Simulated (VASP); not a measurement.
# ZnO (P6_3/mmc) in VASP: further runs

One crystal, ZnO, is run at these levels: PBEsol; tasks: single point.

Program: VASP 6.6.1. These are calculated values, not measurements. Logs are shortened: lines on timing, memory, paths and dates and some standing lists are left out, and cuts for length are marked.

### Step 1. The undisturbed crystal

It takes space group P6_3/mmc (No. 194, hexagonal). Conventional cell: a = 3.288 Å, b = 3.288 Å, c = 7.130 Å, α = 90.00°, β = 90.00°, γ = 120.00°. Zn (site symmetry -6m2) is surrounded by 3 O at 1.90 Å. Around O (site symmetry -6m2) lie 3 Zn at 1.90 Å.

Measurements of this composition are mostly on another form, of space group No. 186.

### Step 2. Single point, PBEsol (grid = ENCUT=400 dk=1.6 cell=2x2x1 ISMEAR=0 SIGMA=0.05 LREAL=Auto EDIFF=1e-06)

Input file INCAR:

```
SYSTEM = ZnO
PREC = Accurate
ENCUT = 400
EDIFF = 1E-6
ISMEAR = 0
SIGMA = 0.05
LREAL = Auto
LASPH = .TRUE.
NELM = 120
ALGO = Fast
ISIF = 2
LWAVE = .FALSE.
LCHARG = .FALSE.
GGA = PS
NBANDS = 80
```

Input file KPOINTS:

```
Automatic mesh
0
G
  1 1 1
  0 0 0
```

Input file POSCAR:

```
ZnO
1.0
    6.5759343174      0.0000000000      0.0000000000
   -3.2879671586      5.6949261724      0.0000000000
    0.0000000000      0.0000000000      7.1304413500
Zn O
8 8
Direct
    0.0000000000      0.0000000000      0.2500000000
    0.0000000000      0.5000000000      0.2500000000
    0.5000000000      0.0000000000      0.2500000000
    0.5000000000      0.5000000000      0.2500000000
    0.0000000000      0.0000000000      0.7500000000
    0.0000000000      0.5000000000      0.7500000000
    0.5000000000      0.0000000000      0.7500000000
    0.5000000000      0.5000000000      0.7500000000
    0.3333333334      0.1666666666      0.7500000000
    0.3333333334      0.6666666666      0.7500000000
    0.8333333333      0.1666666666      0.7500000000
    0.8333333333      0.6666666666      0.7500000000
    0.1666666666      0.3333333334      0.2500000000
    0.1666666666      0.8333333333      0.2500000000
    0.6666666666      0.3333333334      0.2500000000
    0.6666666666      0.8333333333      0.2500000000
```

Potentials or basis: VASP PAW PBE potentials, release 64 (Zn, O).

Launch:

```
$ cat potpaw_PBE.64/Zn/POTCAR potpaw_PBE.64/O/POTCAR > POTCAR
$ mpirun -np 1 vasp_std > vasp.out
```

OUTCAR:

```text
SYSTEM = ZnO
   PREC = Accurate
   ENCUT = 400
   EDIFF = 1E-6
   ISMEAR = 0
   LREAL = Auto
   LASPH = .TRUE.
   NELM = 120
   ISIF = 2
   GGA = PS

 Found      1 irreducible k-points:

 Following reciprocal coordinates:
            Coordinates               Weight
  0.000000  0.000000  0.000000      1.000000
   k-points           NKPTS =      1   k-points in BZ     NKDIM =      1   number of bands    NBANDS=     80
   number of dos      NEDOS =    301   number of ions     NIONS =     16
   total plane-waves  NPLWV = 110592
   dimension x,y,z NGX =    48 NGY =   48 NGZ =   48
   dimension x,y,z NGXF=    96 NGYF=   96 NGZF=   96
   ions per type =               8   8
   NGX,Y,Z   is equivalent  to a cutoff of  12.13, 12.13, 11.19 a.u.
   NGXF,Y,Z  is equivalent  to a cutoff of  24.27, 24.27, 22.38 a.u.
 SYSTEM =  ZnO
   PREC   = accura    normal or accurate (medium, high low for compatibility)
   ISTART =      0    job   : 0-new  1-cont  2-samecut
   ICHARG =      2    charge: 1-file 2-atom 10-const
   ISPIN  =      1    spin polarized calculation?
   LNONCOLLINEAR =      F non collinear calculations
   LSORBIT =      F    spin-orbit coupling
   LASPH  =      T    aspherical Exc in radial PAW
   ENCUT  =  400.0 eV  29.40 Ry    5.42 a.u.  10.72 10.72 11.63*2*pi/ulx,y,z
   NELM   =    120;   NELMIN=  2; NELMDL= -5     # of ELM steps
   EDIFF  = 0.1E-05   stopping-criterion for ELM
   LREAL  =      T    real-space projection
   EDIFFG = 0.1E-04   stopping-criterion for IOM
   NSW    =      0    number of steps for IOM
   IBRION =     -1    ionic relax: 0-MD 1-quasi-New 2-CG
   NFREE  =      0    steps in history (QN), initial steepest desc. (CG)
   ISIF   =      2    stress and relaxation
   ISYM   =      2    0-nonsym 1-usesym 2-fastsym
   POTIM  = 0.5000    time-step for ionic-motion
   TEBEG  =    0.0;   TEEND  =   0.0 temperature during run
   PSTRESS=    0.0 pullay stress
   NELECT =     144.0000    total number of electrons
   NUPDOWN=      -1.0000    fix difference up-down
   EMIN   =  10.00;   EMAX   =-10.00  energy-range for DOS
   EFERMI =   0.00;   METHOD = LEGACY
   ISMEAR =     0;   SIGMA  =   0.05  broadening in eV -4-tet -1-fermi 0-gaus
   EFERMI_NEDOS =   21; number of points for ismear=-14 and -15
   IALGO  =     68    algorithm
   IMIX   =      4    mixing-type and parameters
     AMIX     =   0.40;   BMIX     =  1.00
     AMIX_MAG =   1.60;   BMIX_MAG =  1.00
  volume/ion in A,a.u.               =      16.69       112.63
  Fermi-wavevector in a.u.,A,eV,Ry     =   1.332524  2.518105 24.158775  1.775620
  Thomas-Fermi vector in A             =   2.461452
   LORBIT       =      0    0 simple, 1 ext, 2 COOP (PROOUT), +10 PAW based schemes
   GGA     = PS    functional components
   LHFCALC =     F    Hartree Fock is set to
   AEXX    =    0.0000 exact exchange contribution
   IVDW    =     0    specifies the selected vdW correction
   LEPSILON=     F    determine dielectric tensor
   LRPA    =     F    only Hartree local field effects (RPA)
 non-spin polarized calculation
 RMM-DIIS sequential band-by-band and
 Gauss-broadening in eV      SIGMA  =   0.05
  energy-cutoff  :      400.00
  volume of cell :      267.03
 maximum number of plane-waves:      4883
 NGX is ok and might be reduce to    42
   NGX = 21   NGY = 21   NGZ = 23

 number of electron     143.9999862 magnetization

 Free energy of the ion-electron system (eV)
  ---------------------------------------------------
  ext. energy  EPLUGINS =         0.00000000
  ---------------------------------------------------
  free energy    TOTEN  =       -68.50620145 eV

  energy without entropy =      -68.50620145  energy(sigma->0) =      -68.50620145

 E-fermi :  -0.3222     XC(G=0):  -9.1058

 val. band max:       -0.6154934783   @ k =   0.0000   0.0000   0.0000
 cond. band min:      -0.0586827491   @ k =   0.0000   0.0000   0.0000
 fundamental gap:      0.5568107292
 Fermi energy:        -0.3222303270

 k-point     1 :       0.0000    0.0000    0.0000
  band No.  band energies     occupation
      1     -17.9373      2.00000
      2     -17.8495      2.00000
      3     -17.3932      2.00000
      4     -17.3932      2.00000
      5     -17.3932      2.00000
      6     -17.3747      2.00000
[... 72 lines left out ...]
     79       4.6745      0.00000
     80       4.6781      0.00000

------------------------ aborting loop because EDIFF is reached ----------------------------------------

  FORCE on cell =-STRESS in cart. coord.  units (eV):
  Direction    XX          YY          ZZ          XY          YZ          ZX
  --------------------------------------------------------------------------------------
  -------------------------------------------------------------------------------------
  Total      -11.4411944    -11.4411944     -6.2459862     -0.0000000      0.0000000      0.0000000
  in kB      -68.6467481    -68.6467481    -37.4756890     -0.0000000      0.0000000      0.0000000
  external PRESSURE =     -58.2563950 kB  Pullay stress =       0.0000000 kB

 VOLUME and BASIS-vectors are now :
 -----------------------------------------------------------------------------
  energy-cutoff  :      400.00
  volume of cell :      267.03
      direct lattice vectors                 reciprocal lattice vectors
     6.575934317  0.000000000  0.000000000     0.152069645  0.087797451  0.000000000
    -3.287967159  5.694926172  0.000000000     0.000000000  0.175594901  0.000000000
     0.000000000  0.000000000  7.130441350     0.000000000  0.000000000  0.140243773

 POSITION                                       TOTAL-FORCE (eV/Angst)
 -----------------------------------------------------------------------------------
      0.00000      0.00000      1.78261         0.000000     -0.000000      0.000000
     -1.64398      2.84746      1.78261         0.000000     -0.000000      0.000000
      3.28797      0.00000      1.78261         0.000000     -0.000000     -0.000000
      1.64398      2.84746      1.78261         0.000000     -0.000000     -0.000000
      0.00000      0.00000      5.34783         0.000000      0.000000     -0.000000
     -1.64398      2.84746      5.34783         0.000000      0.000000     -0.000000
[... 8 lines left out ...]
      3.28797      1.89831      1.78261         0.000000     -0.000000      0.000000
      1.64398      4.74577      1.78261         0.000000      0.000000      0.000000
 -----------------------------------------------------------------------------------
    total drift:                                0.000001      0.000001     -0.000000

  FREE ENERGIE OF THE ION-ELECTRON SYSTEM (eV)
  ---------------------------------------------------
  free  energy   TOTEN  =       -68.5062014528 eV

  energy  without entropy=      -68.5062014528  energy(sigma->0) =      -68.50620145
```

Wall time 31 s (1 thread of Intel Xeon Platinum 8488C (Sapphire Rapids), shared host); peak memory 0.31 GiB.

The run converged, but some of its settings lie outside the range that counts as converged, so its numbers aren't taken as properties of the crystal.

Results:

* Free energy: -68.5062 eV
* Band gap on the k mesh: 0.56 eV

Caveat: the k mesh is coarse (spacing up to 1.10 Å⁻¹), so the values aren't converged; the cutoff is under 1.25 times the usual one of these potentials, so pressure, stress and relaxed cells hold a basis-set (Pulay) error; the PAW data sets were made with another functional, which shifts forces and pressure a little; an odd mesh through Γ misses points on the zone boundary, where band edges often lie.

### Step 3. Single point, PBEsol (grid = ENCUT=400 dk=0.9 cell=2x2x1 ISMEAR=0 SIGMA=0.05 LREAL=Auto EDIFF=1e-06)

INCAR is that of step 2.

Input file KPOINTS:

```
Automatic mesh
0
G
  2 2 1
  0 0 0
```

POSCAR is that of step 2.

Potentials or basis: VASP PAW PBE potentials, release 64 (Zn, O).

Launch:

```
$ cat potpaw_PBE.64/Zn/POTCAR potpaw_PBE.64/O/POTCAR > POTCAR
$ mpirun -np 1 vasp_std > vasp.out
```

Run time: 47 s. Hardware: 1 thread of Intel Xeon Platinum 8488C (Sapphire Rapids), shared host; peak memory 0.31 GiB.

The run converged, but some of its settings lie outside the range that counts as converged, so its numbers aren't taken as properties of the crystal.

Results:

```
Free energy            : -72.8984 eV
Band gap on the k mesh : 0.73 eV
```

Caveat: the k mesh is coarse (spacing up to 0.88 Å⁻¹), so the values aren't converged; the cutoff is under 1.25 times the usual one of these potentials, so pressure, stress and relaxed cells hold a basis-set (Pulay) error; the PAW data sets were made with another functional, which shifts forces and pressure a little.

### Step 4. Single point, PBEsol (grid = ENCUT=400 dk=0.6 cell=2x2x1 ISMEAR=0 SIGMA=0.05 LREAL=Auto EDIFF=1e-06)

INCAR is that of step 3.

Input file KPOINTS:

```
Automatic mesh
0
G
  2 2 2
  0 0 0
```

POSCAR is that of step 3.

Launch:

```
$ cat potpaw_PBE.64/Zn/POTCAR potpaw_PBE.64/O/POTCAR > POTCAR
$ mpirun -np 1 vasp_std > vasp.out
```

Run time: 74 s. Hardware: 1 thread of Intel Xeon Platinum 8488C (Sapphire Rapids), shared host; peak memory 0.33 GiB.

The run converged, but some of its settings lie outside the range that counts as converged, so its numbers aren't taken as properties of the crystal.

What came out:

```yaml
Free_energy: -73.0182 eV
Band_gap_on_the_k_mesh: 0.73 eV
```

Caveat: the k mesh is coarse (spacing up to 0.55 Å⁻¹), so the values aren't converged; the cutoff is under 1.25 times the usual one of these potentials, so pressure, stress and relaxed cells hold a basis-set (Pulay) error; the PAW data sets were made with another functional, which shifts forces and pressure a little.

### Step 5. Single point, PBEsol (grid = ENCUT=280 dk=0.45 cell=2x2x1 ISMEAR=0 SIGMA=0.05 LREAL=Auto EDIFF=1e-06)

INCAR, as its differences from that of step 4:

```diff
@@ -2,3 +2,3 @@
 PREC = Accurate
-ENCUT = 400
+ENCUT = 280
 EDIFF = 1E-6
```

Input file KPOINTS:

```
Automatic mesh
0
G
  3 3 2
  0 0 0
```

POSCAR is that of step 4.

Potentials or basis: VASP PAW PBE potentials, release 64 (Zn, O).

Launch:

```
$ cat potpaw_PBE.64/Zn/POTCAR potpaw_PBE.64/O/POTCAR > POTCAR
$ mpirun -np 1 vasp_std > vasp.out
```

OUTCAR:

```text
SYSTEM = ZnO
   PREC = Accurate
   ENCUT = 280
   EDIFF = 1E-6
   ISMEAR = 0
   LREAL = Auto
   LASPH = .TRUE.
   NELM = 120
   ISIF = 2
   GGA = PS

 Found      6 irreducible k-points:

 Following reciprocal coordinates:
            Coordinates               Weight
  0.000000  0.000000  0.000000      1.000000
  0.333333  0.000000  0.000000      6.000000
  0.333333  0.333333  0.000000      2.000000
  0.000000  0.000000  0.500000      1.000000
  0.333333  0.000000  0.500000      6.000000
  0.333333  0.333333  0.500000      2.000000
   k-points           NKPTS =      6   k-points in BZ     NKDIM =      6   number of bands    NBANDS=     80
[... 579 lines left out ...]
  Total      -59.2219822    -59.2219822    -56.5264314     -0.0000000      0.0000000     -0.0000000
  in kB     -355.3297289   -355.3297289   -339.1565225     -0.0000000      0.0000000     -0.0000000
  external PRESSURE =    -349.9386601 kB  Pullay stress =       0.0000000 kB

 VOLUME and BASIS-vectors are now :
 -----------------------------------------------------------------------------
  energy-cutoff  :      280.00
  volume of cell :      267.03
      direct lattice vectors                 reciprocal lattice vectors
     6.575934317  0.000000000  0.000000000     0.152069645  0.087797451  0.000000000
    -3.287967159  5.694926172  0.000000000     0.000000000  0.175594901  0.000000000
     0.000000000  0.000000000  7.130441350     0.000000000  0.000000000  0.140243773

 POSITION                                       TOTAL-FORCE (eV/Angst)
 -----------------------------------------------------------------------------------
      0.00000      0.00000      1.78261         0.000000     -0.000000      0.000000
     -1.64398      2.84746      1.78261         0.000000     -0.000000     -0.000000
      3.28797      0.00000      1.78261         0.000000      0.000000     -0.000000
      1.64398      2.84746      1.78261         0.000000      0.000000     -0.000000
      0.00000      0.00000      5.34783        -0.000000     -0.000000     -0.000000
     -1.64398      2.84746      5.34783        -0.000000      0.000000     -0.000000
[... 8 lines left out ...]
      3.28797      1.89831      1.78261        -0.000000      0.000000      0.000000
      1.64398      4.74577      1.78261        -0.000000      0.000000      0.000000
 -----------------------------------------------------------------------------------
    total drift:                                0.000001      0.000001      0.000000

  FREE ENERGIE OF THE ION-ELECTRON SYSTEM (eV)
  ---------------------------------------------------
  free  energy   TOTEN  =       -74.1050105018 eV

  energy  without entropy=      -74.1050105018  energy(sigma->0) =      -74.10501050
```

Wall time 54 s (1 thread of Intel Xeon Platinum 8488C (Sapphire Rapids), shared host); peak memory 0.23 GiB.

The run converged, but a check on its numbers failed (symmetry, net force, bounds or a known fault of this set-up), so they aren't taken as properties of the crystal.

Caveat: the k mesh is coarse (spacing up to 0.44 Å⁻¹), so the values aren't converged; the cutoff lies under the usual one of these potentials, so the numbers hold a large basis-set error; the pressure on the cell as given is tens of GPa; the PAW data sets were made with another functional, which shifts forces and pressure a little.
